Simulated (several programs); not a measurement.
## Many methods on one cell: CsAuBr₃ (I4/mmm)

Measured values to be reproduced:
- volume: 34.5 Å³ an atom (from the lattice constants; a; 298 K; “Single crystal growth by self-flux method of the mixed valence gold halides Cs2[Au^IX2][Au^IIIX4] (X=Br,I)”; 2011; arxiv:1111.7017)

CsAuBr₃ (I4/mmm) from a database structure, relaxed with r2SCAN in the unnamed code, was computed with several methods. Space group I4/mmm (No. 139), tetragonal; a = 7.807 Å, c = 11.486 Å in the conventional setting, 35.00 Å³ an atom. Cs has 12 Br at 3.93–3.99 Å; Au has 4 Br at 2.49 Å; Au has 2 Br at 2.44 Å; Br has 1 Au at 2.44 Å and 4 Cs at 3.93 Å; Br has 1 Au at 2.49 Å and 4 Cs at 3.99 Å. Spin-unpolarised throughout.

```cif
data_structure
_symmetry_space_group_name_H-M 'I4/mmm'
_symmetry_Int_Tables_number 139
_cell_length_a 7.8068
_cell_length_b 7.8068
_cell_length_c 11.4864
_cell_angle_alpha 90.000
_cell_angle_beta 90.000
_cell_angle_gamma 90.000
_cell_volume 700.06
loop_
_atom_site_label
_atom_site_type_symbol
_atom_site_symmetry_multiplicity
_atom_site_Wyckoff_symbol
_atom_site_fract_x
_atom_site_fract_y
_atom_site_fract_z
_atom_site_occupancy
Cs1 Cs 4 d 0.50000 0.00000 0.25000 1
Au1 Au 2 a 0.00000 0.00000 0.00000 1
Au2 Au 2 b 0.50000 0.50000 0.00000 1
Br1 Br 4 e 0.00000 0.00000 0.28743 1
Br2 Br 8 h 0.77449 0.22551 0.00000 1
```

Gaps and times are for a single point on this cell; volume and bulk modulus come from each method's own relaxation or energy curve at fixed shape, which is too stiff where a cell has free coordinates or axes. Times are rough, from shared hosts (Arm Neoverse V1; Intel Xeon Platinum 8488C). A double dagger marks a value from a curve with shape and coordinates held. PM6 (MOPAC), PM7 (MOPAC), GFN1-xTB (tblite), GFN2-xTB (tblite) treat a cluster of cells at its zone centre, which samples few k points: where these miss a band edge, the gap comes out too large for that reason alone. Gaps from k meshes are read at a limited set of points (mesh, symmetry points, PBE's band edges), so each method's own least gap may be somewhat smaller. xTB and the PM methods were fitted mostly to molecules, and can miss a solid's gap by electronvolts. Minimal bases can be far off for gaps. Times of the plane-wave ladder aren't listed, since it ran on unlike processors and cards. d marks a direct gap, i an indirect one (no mark: not told apart), a dash a value that wasn't computed or didn't pass its checks.

| method | kind | gap (eV) | own volume (Å³/atom) | bulk modulus (GPa) | atoms computed | processor time |
| --- | --- | --- | --- | --- | --- | --- |
| PBEsol | semilocal | – | 33.02 | – | 10 | – |
| GFN1-xTB (tblite) | tight binding | 1.38 | 34.24‡ | 30‡ | cluster | – |
| GFN2-xTB (tblite) | tight binding | 0.63 | 33.99‡ | 17‡ | cluster | – |
| PM7 (MOPAC) | semi-empirical | 6.37 | – | – | cluster | – |
| PM6 (MOPAC) | semi-empirical | 5.62 | – | – | cluster | – |
| light PBE (260 eV and a coarse mesh) | light plane-wave | 0.51 i | – | – | 10 | 6.7 s |
| PBE/SZV (CP2K) | small basis | 0.47 i | – | – | 10 | – |
| LDA | semilocal | 0.63 i | 30.76 | – | 10 | – |
| PBE | semilocal | 0.63 i | 37.26 | 26‡ | 10 | – |
| PBE/DZVP (CP2K) | small basis | 0.58 i | 37.35‡ | 26‡ | 10 | – |
| r2SCAN | semilocal | 0.69 i | 35.00 | 32‡ | 10 | – |
| PBE+SOC | semilocal | 0.61 i | – | – | 10 | – |
| PBE0 | hybrid | 1.63 i | – | – | 10 | – |
| HSE06 | hybrid | 1.06 i | – | – | 10 | – |

Against HSE06 (1.06 eV) and with closed or daggered gaps left aside, the nearest gap at the points sampled is that of GFN1-xTB (tblite) (+0.32 eV) and the farthest that of PM7 (MOPAC) (+5.31 eV). HSE06 is only a yardstick of convenience, and nearness to it can be luck.

Volumes against r2SCAN's: PBEsol -5.7 %, LDA -12.1 %, PBE +6.5 %.

Runs without a result: GLLB-SC (GPAW) (single point, out of time).

Comparison with experiment:
- Volume, measured 34.5 Å³ an atom: PBEsol -4.3 %, LDA -10.9 %, PBE +8.0 %, r2SCAN +1.4 %.
The calculations are for a static lattice; samples hold vibrations, temperature and, in optical gaps, excitons. A measured value is shown where most reports agree with it, and only for the quantities listed.

Only the rows marked +SOC include spin-orbit coupling.
